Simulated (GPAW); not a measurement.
ZrPbO3:

```xyz
5
Lattice="4.2089 0.0000 0.0000 0.0000 4.2089 0.0000 0.0000 0.0000 4.2089" Properties=species:S:1:pos:R:3 pbc="T T T"
Pb    2.1045    2.1045    2.1045
Zr    0.0000    0.0000    0.0000
O     0.0000    2.1045    0.0000
O     0.0000    0.0000    2.1045
O     2.1045    0.0000    0.0000
```

The cell is a database's computed one.

* Program: GPAW 26.7.0
* Task: single point
* Functional: PBEsol
* Potentials or basis: PAW data sets generated in the run's folder for this functional
* Cutoff: 800 eV
* Basis: pw
* k mesh: 6 × 6 × 6
* Occupations: fermi-dirac, width 0.05 eV
* Spin: no spin polarisation

On this cell: pressure -8.3 GPa; largest force zero by symmetry; band gap on the k mesh 2.18 eV, indirect (least direct gap 2.30 eV).

The same run follows on a disturbed copy (atoms moved at random, drawn with an rms of 0.05 Å):

```
Pb Zr O
1.0
     4.20893    0.00000    0.00000
     0.00000    4.20893    0.00000
     0.00000    0.00000    4.20893
Pb Zr O
1 1 3
Cartesian
  2.1019 2.1062 2.1080
  -0.0149 0.0194 0.0196
  -0.0338 2.0994 0.0103
  0.0456 0.0387 2.0588
  2.1049 0.0135 0.0383
```

Task: What changes?

Result: The energy moves by +5.9 meV/atom; pressure -8.0 GPa; largest force 0.750 eV/Å; band gap on the k mesh 2.18 eV, indirect (least direct gap 2.30 eV).

Forces on the atoms (eV/Å):
```
Pb  -0.056 -0.068 -0.088
Zr   0.091 -0.132 -0.299
O    0.023  0.301 -0.170
O   -0.030 -0.058  0.747
O   -0.028 -0.042 -0.190
```

Stress tensor (GPa, compression positive):
```
-8.10 -0.02 -0.01
-0.02 -8.14 -0.04
-0.01 -0.04 -7.80
```

Caveats: spin-orbit coupling is left out, which as a rule narrows the gap of such compounds by several tenths of an eV.

A k mesh can miss the band edges.

Of two timed runs behind this (PBEsol single point; inputs of 5 atoms), the shorter needed 49 s of wall time and the longer 4.4 min, on one thread of Arm Neoverse V2. The hosts were shared with other jobs.
